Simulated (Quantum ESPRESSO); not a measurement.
# ZrO2 (P4_2/nmc) in Quantum ESPRESSO: single point with PBE

Aim: the single point of ZrO2 with PBE.

All numbers are computed with Quantum ESPRESSO 7.5; they aren't measurements. Logs are shortened: lines on timing, memory, paths and dates and some standing lists are left out, and cuts for length are marked.

**1. The crystal as given**

It takes space group P4_2/nmc (No. 137, tetragonal). The conventional cell has a = 3.596 Å, b = 3.596 Å, c = 5.177 Å, α = 90.00°, β = 90.00°, γ = 90.00°. Zr (site symmetry -4m2) has 8 O at 2.08 to 2.37 Å as nearest neighbours. Around O (site symmetry 2mm) lie 4 Zr at 2.08 to 2.37 Å.

**2. Single point, PBE**

run.py reads:

```python
import numpy as np
from ase.calculators.espresso import Espresso, EspressoProfile
from ase.io import read

atoms = read('ZrO2.xyz')

input_data = {
    'control': {'calculation': 'scf', 'prefix': 'pwscf', 'outdir': './tmp', 'tprnfor': True, 'tstress': True, 'disk_io': 'nowf'},
    'system': {'ecutwfc': 55.0, 'ecutrho': 440.0, 'nbnd': 33, 'occupations': 'smearing', 'smearing': 'fd', 'degauss': 0.00367493},
    'electrons': {'conv_thr': 1.2e-09, 'electron_maxstep': 120, 'mixing_beta': 0.5},
}
pseudopotentials = {'O': 'O.pbe-n-kjpaw_psl.0.1.UPF', 'Zr': 'Zr_pbe_v1.uspp.F.UPF'}
profile = EspressoProfile(command='pw.x', pseudo_dir='pseudo')
dft = Espresso(profile=profile, input_data=input_data, pseudopotentials=pseudopotentials, kpts=(7, 7, 5), koffset=(0, 0, 0))
atoms.calc = dft

print(f'energy {atoms.get_potential_energy():.8f} eV')
print('forces (eV/A)')
print(np.round(atoms.get_forces(), 6))
print('stress (eV/A^3, Voigt)')
print(np.round(atoms.get_stress(), 8))
print(f'Fermi level {dft.get_fermi_level():.4f} eV')
```

ZrO2.xyz reads:

```xyz
6
Lattice="3.5961000000 0.0000000000 0.0000000000 0.0000000000 3.5961000000 0.0000000000 0.0000000000 0.0000000000 5.1770000000" Properties=species:S:1:pos:R:3 pbc="T T T"
Zr     1.7980500000      1.7980500000      2.5885000000
Zr     0.0000000000      0.0000000000      0.0000000000
O      1.7980500000      0.0000000000      4.1260690000
O      1.7980500000      0.0000000000      1.5375690000
O      0.0000000000      1.7980500000      3.6394310000
O      0.0000000000      1.7980500000      1.0509310000
```

Potentials or basis: SSSP 1.3 efficiency PBE.

Command:

```bash
> OMP_NUM_THREADS=1 python run.py
```

Output:

```text
energy -4978.22476226 eV
forces (eV/A)
[[ 0.        0.        0.      ]
 [ 0.        0.       -0.      ]
 [ 0.        0.        0.051818]
 [ 0.        0.        0.051818]
 [ 0.        0.       -0.051818]
 [ 0.        0.       -0.051818]]
stress (eV/A^3, Voigt)
[-0.02759431 -0.02759431 -0.03373127 -0.         -0.         -0.        ]
Fermi level 14.3747 eV
```

espresso.pwi:

```text
&CONTROL
   calculation      = 'scf'
   tstress          = .true.
   tprnfor          = .true.
   outdir           = './tmp'
   prefix           = 'pwscf'
   disk_io          = 'nowf'
   pseudo_dir       = 'pseudo'
/
&SYSTEM
   nbnd             = 33
   ecutwfc          = 55.0
   ecutrho          = 440.0
   occupations      = 'smearing'
   degauss          = 0.00367493
   smearing         = 'fd'
   ntyp             = 2
   nat              = 6
   ibrav            = 0
/
&ELECTRONS
   electron_maxstep = 120
   conv_thr         = 1.2e-09
   mixing_beta      = 0.5
/
&IONS
/
&CELL
/
&FCP
/
&RISM
/
ATOMIC_SPECIES
Zr 91.224 Zr_pbe_v1.uspp.F.UPF
O 15.999 O.pbe-n-kjpaw_psl.0.1.UPF

K_POINTS automatic
7 7 5  0 0 0

CELL_PARAMETERS angstrom
3.59610000000000 0.00000000000000 0.00000000000000
0.00000000000000 3.59610000000000 0.00000000000000
0.00000000000000 0.00000000000000 5.17700000000000

ATOMIC_POSITIONS angstrom
Zr 1.7980500000 1.7980500000 2.5885000000  
Zr 0.0000000000 0.0000000000 0.0000000000  
O 1.7980500000 0.0000000000 4.1260690000  
O 1.7980500000 0.0000000000 1.5375690000  
O 0.0000000000 1.7980500000 3.6394310000  
O 0.0000000000 1.7980500000 1.0509310000
```

espresso.pwo:

```text
This program is part of the open-source Quantum ESPRESSO suite
     for quantum simulation of materials; please cite
         "P. Giannozzi et al., J. Phys.:Condens. Matter 21 395502 (2009);
         "P. Giannozzi et al., J. Phys.:Condens. Matter 29 465901 (2017);
         "P. Giannozzi et al., J. Chem. Phys. 152 154105 (2020);
     in publications or presentations arising from this work. More details at

Warning: card &CELL ignored
Warning: card &FCP ignored
Warning: card &RISM ignored

     file O.pbe-n-kjpaw_psl.0.1.UPF: wavefunction(s)  2P renormalized
     Message from routine setup:
     using ibrav=0 with symmetry is DISCOURAGED, use correct ibrav instead

     G-vector sticks info
     --------------------
     sticks:   dense  smooth     PW     G-vecs:    dense   smooth      PW
     Sum        1617     805    241                70441    24867    3969

     Using Slab Decomposition

     bravais-lattice index     =            0
     lattice parameter (alat)  =       6.7956  a.u.
     unit-cell volume          =     451.7917 (a.u.)^3
     number of atoms/cell      =            6
     number of atomic types    =            2
     number of electrons       =        48.00
     number of Kohn-Sham states=           33
     kinetic-energy cutoff     =      55.0000  Ry
     charge density cutoff     =     440.0000  Ry
     scf convergence threshold =      1.2E-09
     mixing beta               =       0.5000
     number of iterations used =            8  plain     mixing
     Exchange-correlation= SLA  PW   PBX  PBC
                           (   1   4   3   4   0   0   0)

     celldm(1)=   6.795644  celldm(2)=   0.000000  celldm(3)=   0.000000
     celldm(4)=   0.000000  celldm(5)=   0.000000  celldm(6)=   0.000000

     crystal axes: (cart. coord. in units of alat)
               a(1) = (   1.000000   0.000000   0.000000 )
               a(2) = (   0.000000   1.000000   0.000000 )
               a(3) = (   0.000000   0.000000   1.439615 )

     reciprocal axes: (cart. coord. in units 2 pi/alat)
               b(1) = (  1.000000  0.000000  0.000000 )
               b(2) = (  0.000000  1.000000  0.000000 )
               b(3) = (  0.000000  0.000000  0.694630 )

     PseudoPot. # 1 for Zr read from file:
     Zr_pbe_v1.uspp.F.UPF
     Pseudo is Ultrasoft + core correction, Zval = 12.0
     Generated by new atomic code, or converted to UPF format
     Using radial grid of  887 points,  6 beta functions with:
                l(1) =   0
                l(2) =   0
                l(3) =   1
                l(4) =   1
                l(5) =   2
                l(6) =   2
     Q(r) pseudized with  6 coefficients,  rinner =    1.200   1.200   1.200
                                                       1.200   1.200

     PseudoPot. # 2 for O  read from file:
     O.pbe-n-kjpaw_psl.0.1.UPF
     Pseudo is Projector augmented-wave + core cor, Zval =  6.0
     Generated using "atomic" code by A. Dal Corso  v.5.0.99 svn rev. 10869
     Shape of augmentation charge: BESSEL
     Using radial grid of 1095 points,  4 beta functions with:
                l(1) =   0
                l(2) =   0
                l(3) =   1
                l(4) =   1
     Q(r) pseudized with 0 coefficients

     atomic species   valence    mass     pseudopotential
     Zr               12.00    91.22400     Zr( 1.00)
     O                 6.00    15.99900     O ( 1.00)

     16 Sym. Ops., with inversion, found ( 8 have fractional translation)

   Cartesian axes

     site n.     atom                  positions (alat units)
         1        Zr     tau(   1) = (   0.5000000   0.5000000   0.7198076  )
         2        Zr     tau(   2) = (   0.0000000   0.0000000   0.0000000  )
         3        O      tau(   3) = (   0.5000000   0.0000000   1.1473733  )
         4        O      tau(   4) = (   0.5000000   0.0000000   0.4275657  )
         5        O      tau(   5) = (   0.0000000   0.5000000   1.0120494  )
         6        O      tau(   6) = (   0.0000000   0.5000000   0.2922419  )

     number of k points=    30  Fermi-Dirac smearing, width (Ry)=  0.0037
                       cart. coord. in units 2pi/alat
        k(    1) = (   0.0000000   0.0000000   0.0000000), wk =   0.0081633
        k(    2) = (   0.0000000   0.0000000   0.1389260), wk =   0.0163265
        k(    3) = (   0.0000000   0.0000000   0.2778520), wk =   0.0163265
        k(    4) = (   0.0000000   0.1428571   0.0000000), wk =   0.0326531
        k(    5) = (   0.0000000   0.1428571   0.1389260), wk =   0.0653061
        k(    6) = (   0.0000000   0.1428571   0.2778520), wk =   0.0653061
[... 22 lines left out ...]
        k(   29) = (   0.4285714   0.4285714   0.1389260), wk =   0.0653061
        k(   30) = (   0.4285714   0.4285714   0.2778520), wk =   0.0653061

     Dense  grid:    70441 G-vectors     FFT dimensions: (  48,  48,  72)

     Smooth grid:    24867 G-vectors     FFT dimensions: (  36,  36,  48)

     Check: negative core charge=   -0.000001

     Initial potential from superposition of free atoms

     starting charge      47.9957, renormalised to      48.0000

     negative rho (up, down):  1.216E-01 0.000E+00
     Starting wfcs are   42 randomized atomic wfcs

     Self-consistent Calculation

     iteration #  1     ecut=    55.00 Ry     beta= 0.50
     Davidson diagonalization with overlap
     ethr =  1.00E-02,  avg # of iterations =  2.0

     negative rho (up, down):  1.251E-01 0.000E+00

     total energy              =    -365.06059501 Ry
     estimated scf accuracy    <       2.19053272 Ry

     iteration #  2     ecut=    55.00 Ry     beta= 0.50
     Davidson diagonalization with overlap
     ethr =  4.56E-03,  avg # of iterations =  3.3

     negative rho (up, down):  1.266E-01 0.000E+00

     total energy              =    -365.68672422 Ry
     estimated scf accuracy    <       1.01910741 Ry

     iteration #  3     ecut=    55.00 Ry     beta= 0.50
     Davidson diagonalization with overlap
     ethr =  2.12E-03,  avg # of iterations =  2.0

     negative rho (up, down):  1.292E-01 0.000E+00

     total energy              =    -365.88819740 Ry
     estimated scf accuracy    <       0.01954662 Ry

     iteration #  4     ecut=    55.00 Ry     beta= 0.50
     Davidson diagonalization with overlap
     ethr =  4.07E-05,  avg # of iterations =  4.1
[... 46 lines left out ...]
     negative rho (up, down):  1.300E-01 0.000E+00

     total energy              =    -365.89280331 Ry
     estimated scf accuracy    <          4.3E-09 Ry

     iteration # 10     ecut=    55.00 Ry     beta= 0.50
     Davidson diagonalization with overlap
     ethr =  8.97E-12,  avg # of iterations =  4.4

     negative rho (up, down):  1.300E-01 0.000E+00

     total energy              =    -365.89280331 Ry
     estimated scf accuracy    <          2.7E-09 Ry

     iteration # 11     ecut=    55.00 Ry     beta= 0.50
     Davidson diagonalization with overlap
     ethr =  5.64E-12,  avg # of iterations =  2.2

     negative rho (up, down):  1.300E-01 0.000E+00

     End of self-consistent calculation

          k = 0.0000 0.0000 0.0000 (  3083 PWs)   bands (ev):

   -36.0105 -35.9550 -14.5805 -14.0317 -14.0317 -13.9084 -13.8764 -13.8764
    -6.1712  -4.9332  -4.2507  -3.9438   6.4231   6.7544   6.8958   6.8958
     8.9643   8.9643  10.1530  10.1530  10.8857  11.3117  11.3117  11.3140
    15.4405  15.9641  16.5507  16.7007  18.0461  18.3882  19.4363  19.4363
    21.1440

          k = 0.0000 0.0000 0.1389 (  3083 PWs)   bands (ev):

   -36.0052 -35.9603 -14.5240 -14.0171 -14.0171 -13.9818 -13.8913 -13.8913
    -5.9981  -4.8491  -4.4574  -4.0454   6.7534   7.0092   7.0092   7.1211
     8.5474   8.5474  10.2651  10.4953  10.4953  10.7384  11.3421  11.3421
    15.5426  16.1166  16.5571  16.5989  18.5378  18.9194  19.4962  19.4962
    20.8762

          k = 0.0000 0.0000 0.2779 (  3103 PWs)   bands (ev):

   -35.9914 -35.9742 -14.3694 -14.1633 -13.9788 -13.9788 -13.9302 -13.9302
    -5.5415  -4.9594  -4.6184  -4.3109   7.3381   7.3381   7.6688   7.9049
     7.9049   8.1104   8.9621   9.4539  10.8736  10.8736  11.3909  11.3909
    15.8250  16.2095  16.4478  16.6469  19.5269  19.7221  19.7221  19.9993
    20.3287

          k = 0.0000 0.1429 0.0000 (  3104 PWs)   bands (ev):

   -36.0046 -35.9546 -14.5353 -14.1169 -14.0207 -13.9753 -13.9195 -13.8807
    -5.9790  -4.8521  -4.2908  -4.0276   6.4016   6.8454   7.0300   7.4468
     8.7275   8.9619   9.9619  10.0878  10.7986  10.9348  11.2518  11.3584
    15.7799  16.0904  16.4524  16.7217  18.1530  18.8053  19.1088  19.4776
    20.7065
[... 187 lines left out ...]
   -35.9522 -35.9495 -14.5997 -14.5941 -14.1367 -14.1243 -14.0556 -14.0405
    -4.7239  -4.7162  -4.1835  -4.1105   6.2826   6.3534   8.4832   8.5682
     8.5791   8.8863  10.1024  10.5160  10.5516  10.8341  10.9776  11.1563
    16.4718  16.5252  16.6950  16.7226  17.7469  18.1354  18.5080  18.5239
    19.3564

          k = 0.4286 0.4286 0.1389 (  3136 PWs)   bands (ev):

   -35.9520 -35.9497 -14.5581 -14.5545 -14.1985 -14.1674 -14.0449 -14.0402
    -4.6697  -4.6529  -4.2320  -4.1637   6.4739   6.5433   8.3488   8.4556
     8.6603   8.8598   9.9593  10.4030  10.4352  10.5159  11.0968  11.2630
    16.4948  16.5396  16.7609  16.7888  17.8044  18.1256  18.3614  18.4234
    19.4897

          k = 0.4286 0.4286 0.2779 (  3129 PWs)   bands (ev):

   -35.9512 -35.9504 -14.4547 -14.4399 -14.3206 -14.2914 -14.0389 -14.0384
    -4.5294  -4.4939  -4.3622  -4.3073   6.9796   7.0462   7.7781   7.8722
     9.0465   9.2485   9.5568   9.8570  10.3246  10.3545  11.2266  11.2902
    16.5315  16.5531  16.8711  16.8824  17.9523  18.1371  18.1414  18.2375
    19.6784

     the Fermi energy is    14.3747 ev

!    total energy              =    -365.89280331 Ry
     estimated scf accuracy    <          1.8E-10 Ry
     smearing contrib. (-TS)   =      -0.00000000 Ry
     internal energy E=F+TS    =    -365.89280331 Ry

     The total energy is F=E-TS. E is the sum of the following terms:
     one-electron contribution =     -49.17423179 Ry
     hartree contribution      =      55.12319492 Ry
     xc contribution           =     -65.75538903 Ry
     ewald contribution        =    -268.04003086 Ry
     one-center paw contrib.   =     -38.04634655 Ry

     convergence has been achieved in  11 iterations

     negative rho (up, down):  1.300E-01 0.000E+00

     Forces acting on atoms (cartesian axes, Ry/au):

     atom    1 type  1   force =     0.00000000    0.00000000    0.00000000
     atom    2 type  1   force =     0.00000000    0.00000000   -0.00000000
     atom    3 type  2   force =     0.00000000    0.00000000    0.00201540
     atom    4 type  2   force =     0.00000000    0.00000000    0.00201540
     atom    5 type  2   force =     0.00000000    0.00000000   -0.00201540
     atom    6 type  2   force =     0.00000000    0.00000000   -0.00201540

     Total force =     0.004031     Total SCF correction =     0.000001

     Computing stress (Cartesian axis) and pressure

     negative rho (up, down):  1.300E-01 0.000E+00
          total   stress  (Ry/bohr**3)                   (kbar)     P=       47.49
   0.00030054   0.00000000   0.00000000           44.21        0.00        0.00
   0.00000000   0.00030054   0.00000000            0.00       44.21        0.00
   0.00000000   0.00000000   0.00036738            0.00        0.00       54.04

=------------------------------------------------------------------------------=
   JOB DONE.
=------------------------------------------------------------------------------=
```

Wall time 74 s (1 thread of Arm Neoverse V1, shared host); peak memory 0.32 GiB.

What came out:

- Free energy: -4978.2252 eV
- Pressure: 4.7 GPa
- Largest force: 0.052 eV/Å
- Band gap on the k mesh: 4.02 eV, indirect (least direct gap 4.13 eV)

Forces on the atoms (eV/Å):
```
Zr   0.000  0.000  0.000
Zr   0.000  0.000  0.000
O    0.000  0.000  0.052
O    0.000  0.000  0.052
O    0.000  0.000 -0.052
O    0.000  0.000 -0.052
```

Caveat: an odd mesh through Γ misses points on the zone boundary, where band edges often lie.
